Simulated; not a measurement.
ZrO2: a jump of Cu

Computed with DFT PBE, scalar-relativistic, plane waves, PAW. Settings: 420 eV cutoff, 2×2×2 k-mesh, Gaussian smearing of 0.02 eV, collinear spin.

Host crystal, relaxed:

```
CELL_PARAMETERS angstrom
3.62100 0.00000 0.00000
0.00000 3.62100 0.00000
0.00000 0.00000 5.28244
ATOMIC_POSITIONS crystal
Zr 0.00000 0.00000 0.00000
Zr 0.50000 0.50000 0.50000
O 0.00000 0.50000 0.30719
O 0.00000 0.50000 0.80719
O 0.50000 0.00000 0.69281
O 0.50000 0.00000 0.19281
```

In a supercell of 24 host sites, interstitial Cu hops to an equivalent place, moving 0.71 Å between the relaxed ends. Climbing-image nudged elastic band at fixed cell with images 0 (start) to 4 (end), the path measured over all atoms, converged to 0.05 eV/Å; the order of the saddle wasn't checked, and the small cell leaves errors of about a tenth of an eV. At the top the atom squeezes straight between two others, where symmetry can hold a band on a ridge, so a bent path, such as one by way of a neighbouring hole, may have a much lower barrier.

Supercell rows in host cell vectors: 0 -2 0; 2 0 0; -1 1 1. Cu was set at (0.000, 0.000, 0.500) of the host cell.

At the relaxed start Cu has 1 O at 1.90 Å, 1 O at 2.11 Å, 1 O at 2.14 Å, 1 O at 2.21 Å, 1 O at 2.26 Å, 1 Zr at 2.55 Å, 1 Zr at 2.58 Å, 1 Zr at 2.59 Å.

Starting moments were lost in some runs.

(1) How high is the barrier, and where does the atom pass?

Results:

(1) 0.51 eV at image 2, where Cu has 2 O at 2.04 Å, 2 O at 2.35 Å, 2 O at 2.43 Å, 2 O at 2.53 Å.

Cost: 1 run of about 19 core-minutes, on AMD EPYC 9R45 (Zen 5) (shared hosts).